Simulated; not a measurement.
The system is TaCuN2.

```
Ta Cu N
1.0
     1.56800    0.90529    5.81267
    -1.56800    0.90529    5.81267
     0.00000   -1.81057    5.81267
Ta Cu N
1 1 2
Direct
  0.50000 0.50000 0.50000
  0.00000 0.00000 0.00000
  0.88100 0.88100 0.88100
  0.11900 0.11900 0.11900
```

Base run:

| Property | Result |
| --- | --- |
| Program | unnamed code |
| Functional | PBEsol |
| Potentials or basis | all-electron LAPW, non-relativistic |
| Cutoff | 411 eV (chosen from the basis error) |
| Basis error allowed | 0.002 eV/atom |
| k mesh | 10 × 10 × 10 |
| Occupations | fermi-dirac, width 0.05 eV |
| Spin | no spin polarisation |

Its results: band gap on the k mesh 0.67 eV, indirect (least direct gap 1.08 eV); pressure 26.3 GPa; largest force 6.908 eV/Å.

Problem. The run is repeated on the same cell with these changes: potentials or basis from all-electron LAPW, non-relativistic to all-electron LAPW, scalar-relativistic. What comes out?

Solution. Band gap on the k mesh 0.94 eV, indirect (least direct gap 1.38 eV); pressure 17.3 GPa; largest force 6.382 eV/Å.

Caveats: spin-orbit coupling is left out, which moves the levels of the heavy elements; forces of over 1 eV/Å show positions far from the minimum, so gaps and moduli don't describe the material at rest; relativity is left out, which matters for the heavier elements (some runs).

A k mesh can miss the band edges.

Cost: of two timed runs behind this (PBEsol band structure; inputs of 4 atoms), the shorter took 2.1 min of wall time and the longer 2.2 min, on 2 threads of Intel Xeon at 2.5 GHz (Skylake/Cascade Lake). Launch command: `dft run input.yaml --threads 2 --pin off --max-ram 8192MiB --backend cpu --events-out ev --progress --plain --runs-dir out`. The hosts were shared, and the program was a development build.
